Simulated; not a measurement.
An input and the part of its output that reports the observables at the nuclei.

The cell is a Materials Project structure (computed, not necessarily an observed phase), atoms as given.

```yaml
crystal:
  lattice:
    - [5.50838, -5.242213, 0.0]
    - [5.50838, 5.242213, 0.0]
    - [-4.844038, 0.0, 5.618945]
  atoms:
    - { symbol: K, position: [0.209834, 0.790166, 0.25] }
    - { symbol: K, position: [0.790166, 0.209834, 0.75] }
    - { symbol: Lu, position: [0.77678, 0.22322, 0.25] }
    - { symbol: Lu, position: [0.22322, 0.77678, 0.75] }
    - { symbol: W, position: [0.701137, 0.692976, 0.210415] }
    - { symbol: W, position: [0.307024, 0.298863, 0.289585] }
    - { symbol: W, position: [0.298863, 0.307024, 0.789585] }
    - { symbol: W, position: [0.692976, 0.701137, 0.710415] }
    - { symbol: O, position: [0.760457, 0.963467, 0.302935] }
    - { symbol: O, position: [0.036533, 0.239543, 0.197065] }
    - { symbol: O, position: [0.239543, 0.036533, 0.697065] }
    - { symbol: O, position: [0.963467, 0.760457, 0.802935] }
    - { symbol: O, position: [0.622631, 0.754469, 0.441795] }
    - { symbol: O, position: [0.245531, 0.377369, 0.058205] }
    - { symbol: O, position: [0.377369, 0.245531, 0.558205] }
    - { symbol: O, position: [0.754469, 0.622631, 0.941795] }
    - { symbol: O, position: [0.625823, 0.400122, 0.457737] }
    - { symbol: O, position: [0.599878, 0.374177, 0.042263] }
    - { symbol: O, position: [0.374177, 0.599878, 0.542263] }
    - { symbol: O, position: [0.400122, 0.625823, 0.957737] }
    - { symbol: O, position: [0.651348, 0.951324, 0.8865] }
    - { symbol: O, position: [0.048676, 0.348652, 0.6135] }
    - { symbol: O, position: [0.348652, 0.048676, 0.1135] }
    - { symbol: O, position: [0.951324, 0.651348, 0.3865] }
kpoints:
  mp_grid: { grid: [3, 3, 4] }
scf:
  occupations: { method: fermi_dirac, width: 0.02 }
hamiltonian:
  xc: pbe
  pseudopotentials: { kind: paw }
output:
  forces: true
  stress: true
  populations: true
  efg:
    quadrupole_moments_barn: { K: 0.0603, Lu: 3.49, O: -0.02558 }
    contact_densities: true
```

```sh
dft run input.yaml --threads 1 --pin off --max-ram 2560MiB --backend cpu --events-out ev --progress --plain --runs-dir out
```

Of the output, the block on the nuclei alone is shown; the set-up, the SCF iterations, energies, forces and stress are cut. One atom of each set with nearly equal values is shown.

```
--- PAW observables at the nuclei: V_zz in 10²¹ V/m², potentials from the cell's mean, atoms counted from 1 ---
  atom   1  K  V_zz =    +0.661201   η = 0.7852   by run symmetry: allowed   C_q = +0.9641 MHz
            electrostatic potential = -2070.544800 V   contact ρ = 34766.517072 e/Å³
  atom   3  Lu V_zz =   +17.219735   η = 0.7238   by run symmetry: allowed   C_q = +1453.1360 MHz
            electrostatic potential = -13866.762106 V   contact ρ = 6964814.362703 e/Å³
  atom   5  W  V_zz =   -14.314297   η = 0.7750   by run symmetry: allowed
            electrostatic potential = -14801.442707 V   contact ρ = 8822131.518587 e/Å³
  atom   9  O  V_zz =    +0.497380   η = 0.8541   by run symmetry: allowed   C_q = -0.3076 MHz
            electrostatic potential = -625.180298 V   contact ρ = 2158.214246 e/Å³
  atom  13  O  V_zz =    +4.342502   η = 0.2763   by run symmetry: allowed   C_q = -2.6859 MHz
            electrostatic potential = -625.066334 V   contact ρ = 2157.356925 e/Å³
  atom  17  O  V_zz =    -2.081631   η = 0.3091   by run symmetry: allowed   C_q = +1.2875 MHz
            electrostatic potential = -625.364769 V   contact ρ = 2156.980783 e/Å³
  atom  21  O  V_zz =    -2.651914   η = 0.4520   by run symmetry: allowed   C_q = +1.6403 MHz
            electrostatic potential = -625.250791 V   contact ρ = 2158.257652 e/Å³
```

The run took 88 s of wall time (88 s of CPU time) and 0.98 GiB at its peak, on 1 thread of Arm Neoverse V2 (aarch64; 8 cores open to the job, memory cap 2.5 GiB, no GPU), a shared host with a load of 0.5 a core.

At this cell the principal stresses reach 5 GPa in size with PBE, which can matter for small gradients. The largest force is 1.2 eV/Å, so the atoms aren't at the calculated equilibrium and relaxing them would move these values. Without spin–orbit coupling the gradients at and beside Lu and W can be off by some per cent, at some sites by more.
